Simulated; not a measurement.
**MoS₂: moving S off its site**

MoS₂, R3m, a = 3.153 Å, c = 17.990 Å. The compound has several low-lying forms, and this is one of them. The program: PBE+D3(BJ), PAW, 420 eV, Γ-centred 6×6×6 mesh on 12 atoms, Gaussian smearing 0.05 eV; no spin polarisation.

```xyz
12
Lattice="-6.3059 0.0000 0.0000 -3.1529 -5.4611 0.0000 -3.1529 -1.8204 5.9965" Properties=species:S:1:pos:R:3 pbc="T T T"
Mo   -4.7294   -2.7305    0.0003
Mo   -7.8824   -2.7305    0.0003
Mo   -6.3059   -5.4611    0.0003
Mo   -9.4588   -5.4611    0.0003
S    -7.8824   -4.5509    1.5632
S    -4.7294   -4.5509    1.5632
S    -6.3059   -1.8204    1.5632
S    -3.1529   -1.8204    1.5632
S   -11.0353   -6.3712    4.4325
S    -7.8824   -6.3712    4.4325
S    -9.4588   -3.6407    4.4325
S    -6.3059   -3.6407    4.4325
```

Atom 5 (S) moves by x along the unit vector (1.000, 0.000, 0.000), with its periodic images; all else is held. y is the free energy of the cell over the start, F the force along the path summed over the moved atoms.

| x (Å) | y (meV) | F (eV/Å) |
| --- | --- | --- |
| -0.450 | ? | ? |
| -0.270 | 434.2 | 3.22 |
| -0.090 | 48.2 | 1.07 |
| 0.000 | 0.0 | 0.00 |
| 0.180 | 192.8 | -2.14 |
| 0.360 | 772.4 | -4.29 |

Q: Fit y = c2 x² + c3 x³ + c4 x⁴ to the energies of the other rows, give the force constant, and predict energy and force of the missing row.

A: Least squares on the rows shown. y = 5948.0 x² − 3.0147 x³ + 99.841 x⁴. The force constant is 2 c2 = 11.9 eV/Å² (for all images moving together, not for a lone atom). The force −dy/dx at the missing row is 5.39 eV/Å (computed 5.36). At x = -0.450 the fit asked for gives 1208.8 meV. The run gave 1206.8 meV, so the fit is 2.0 meV too high, a small miss on the scale of the series. The form still works here, 29 % of the fitted range beyond its end.

Cost: 6 runs of about 3.8 core-minutes in all, on Intel Xeon 6975P-C (Granite Rapids) (shared hosts).